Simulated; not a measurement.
# Deforming ZrIr

```xyz
2
Lattice="3.3180 0.0000 0.0000 0.0000 3.3180 0.0000 0.0000 0.0000 3.3180" Properties=species:S:1:pos:R:3 pbc="T T T"
Zr    1.6590    1.6590    1.6590
Ir    0.0000    0.0000    0.0000
```

Atom numbers follow the list: Zr1, Ir2.

The cell comes from COD entry 1523583, which wasn't checked; take it as a given geometry.

Spin polarisation is left out, and whether a magnetic state lies lower isn't shown here.

No spin–orbit coupling, which matters for the heavy atoms here.

Computed with DFT, PBEsol, all-electron LAPW, scalar-relativistic.

Numerical set-up: a Γ-centred 10×10×10 k mesh, Fermi–Dirac smearing of 0.05 eV, basis error target 0.25 meV/atom, no spin polarisation.

The unchanged cell is at -8.60 GPa.

In a metal, stresses and small energies carry noise from the k mesh.

x, y and z are the Cartesian axes of the cell as listed; fractional coordinates follow a strain, and an engineering shear is twice the off-diagonal strain component.

**Question.** One change gave: energy change under 1 meV/atom; stress change (xx, yy, zz, yz, xz, xy) 0.05, 0.05, 0.05, 0.52, 0.52, 0.52 GPa, compression positive. Which change was it?
A. equal xy, yz and zx engineering shear strains of -2 %
B. equal xy, yz and zx engineering shear strains of -1 %
C. equal xy, yz and zx engineering shear strains of +2 %
D. equal xy, yz and zx engineering shear strains of +1 %

**Answer.** B. For equal xy, yz and zx engineering shear strains of -2 %: energy change +3 meV/atom; stress change (xx, yy, zz, yz, xz, xy) 0.19, 0.19, 0.19, 1.08, 1.08, 1.08 GPa, compression positive. For equal xy, yz and zx engineering shear strains of +1 %: energy change under 1 meV/atom; stress change (xx, yy, zz, yz, xz, xy) 0.05, 0.05, 0.05, -0.47, -0.47, -0.47 GPa, compression positive. For equal xy, yz and zx engineering shear strains of +2 %: energy change +3 meV/atom; stress change (xx, yy, zz, yz, xz, xy) 0.18, 0.18, 0.18, -0.89, -0.89, -0.89 GPa, compression positive.

Timing: 5 timed runs behind this (inputs of 2 atoms) took 47 to 60 s of wall time each (median 57 s), on one thread of Arm Neoverse V2 or Intel Xeon Platinum 8375C (Ice Lake). Launch command: `dft run input.yaml --threads 1 --pin off --max-ram 3072MiB --backend cpu --events-out ev --progress --plain --runs-dir out`. The hosts were shared with other jobs. The program was a development build.
